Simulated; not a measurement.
**Charge transition levels of the Mn on the Ca site in CaS, term by term**

These are results of DFT PBE, scalar-relativistic, plane waves, PAW, not measurements. Run with 420 eV cutoff, 2×2×2 k-mesh, shifted by half a step, Gaussian smearing of 0.01 eV, collinear spin.

Host crystal, relaxed:

```cif
data_structure
_symmetry_space_group_name_H-M 'P 1'
_symmetry_Int_Tables_number 1
_cell_length_a 4.0389
_cell_length_b 4.0389
_cell_length_c 4.0389
_cell_angle_alpha 60.000
_cell_angle_beta 60.000
_cell_angle_gamma 60.000
_cell_volume 46.59
loop_
_atom_site_label
_atom_site_type_symbol
_atom_site_fract_x
_atom_site_fract_y
_atom_site_fract_z
_atom_site_occupancy
Ca1 Ca 0.00000 0.00000 0.00000 1
S1 S 0.50000 0.50000 0.50000 1
```

The Mn on the Ca site was set at (0.000, 0.000, 0.000) of the host cell, in a supercell of 32 sites (745 Å³), relaxed at fixed cell in each charge q. The host's Kohn–Sham gap is 2.38 eV and its static dielectric constant 12.2 (mean). For each charge: the supercell's free energy over the neutral one with q electrons exchanged at the valence band top, F(q) − F(0) + qE_v; the image-charge term; and the term that aligns the potential far from the defect with the host's.

```json
{"q": "+1", "F(q) − F(0) + qE_v (eV)": "-0.359", "image charge (eV)": "0.188", "alignment (eV)": "-0.167"}
{"q": "0", "F(q) − F(0) + qE_v (eV)": "0.000", "image charge (eV)": "0.000", "alignment (eV)": "0.000"}
{"q": "-1", "F(q) − F(0) + qE_v (eV)": "2.431", "image charge (eV)": "0.188", "alignment (eV)": "0.041"}
```

Problem. Add the terms and find the levels between neighbouring charges, ε(q/q′) = [A(q′) − A(q)]/(q − q′), with and without the two corrections.

Solution. A(q): -0.338 eV for +1, 0.000 eV for 0, 2.660 eV for -1.
```csv
level,corrected (eV over E_v),uncorrected (eV)
(+1/0),0.34,0.36
(0/-1),2.66,2.43
```

As a check, a point charge in a simple cubic cell of this volume has q²αe²/(2εL) = 0.185 q² eV (e² = 14.40 eV Å, α = 2.837, L = 9.07 Å); the shape of the real cell can change it somewhat. The term grows as q², so it pushes donor levels down and acceptor levels up. The program doubts the alignment for q = +1, so levels beside it are uncertain by about that term.

Problem. Which of these charges is lowest with the Fermi level at the valence band top, at mid-gap and at the conduction band bottom?

Solution. The line A(q) + qE_F that lies lowest gives the charge: +1 at E_F = 0.00 eV, 0 at E_F = 1.19 eV, 0 at E_F = 2.38 eV. (0/-1) falls outside this Kohn–Sham gap, so the change of charge isn't reached within it; the real gap is usually wider and may hold a localised level, while a level that comes from a carrier in the host's bands only marks the band edge and moves with it. In charge +1, -1 the cell has partly filled levels, from a carrier spread over the host's bands, a defect level that the small cell broadens into a band, or a degenerate defect level that the symmetric start can't split, so the levels beside it are doubtful. In charge -1 the extra carrier may sit in the host's bands, sampled away from their edge; a term of -0.28 eV would put the level beside it at that edge (it also undoes corrections that don't apply to a spread carrier) and isn't included above. Charges beyond those computed could lie lower near the band edges.

Problem. The neutral defect forms at 3.79 eV with atoms taken from and returned to the elements. What are the formation energies at those three Fermi levels, and what share of sites would hold the defect at 1200 K with E_F at mid-gap, if the host still stood at that temperature?

Solution. E_f = E_f(0) + A(q) + qE_F = 3.45, 3.79, 3.79 eV. In the dilute limit the share is exp(−E_f/k_BT) = exp(−3.789/0.1034) = 1.2×10⁻¹⁶, leaving out degeneracy and vibrational entropy. Both elements stand at their elemental potentials, a limit that the host or competing compounds often put out of reach. The small cell and the narrow Kohn–Sham gap leave errors of tenths of an eV or more, which change the share by orders of magnitude.

Cost: 7 of the runs behind this took 1.7 to 96 s of wall time each (median 19 s), on 1 to 10 threads of AMD EPYC 9R45 (Zen 5) or Intel Xeon Platinum 8259CL (Skylake/Cascade Lake), where recorded. Among them: PBE single point, 1.7 s on 4 threads; PBE relaxation (3 runs), 17 to 20 s each on 4 threads. Launch command of the longest: `dft run input.yaml --threads 10 --pin off --max-ram 40960MiB --backend cpu --events-out ev --progress --plain --runs-dir out`. The times give a sense of scale, and aren't a controlled comparison. Some machines were shared, and the program was a development build.
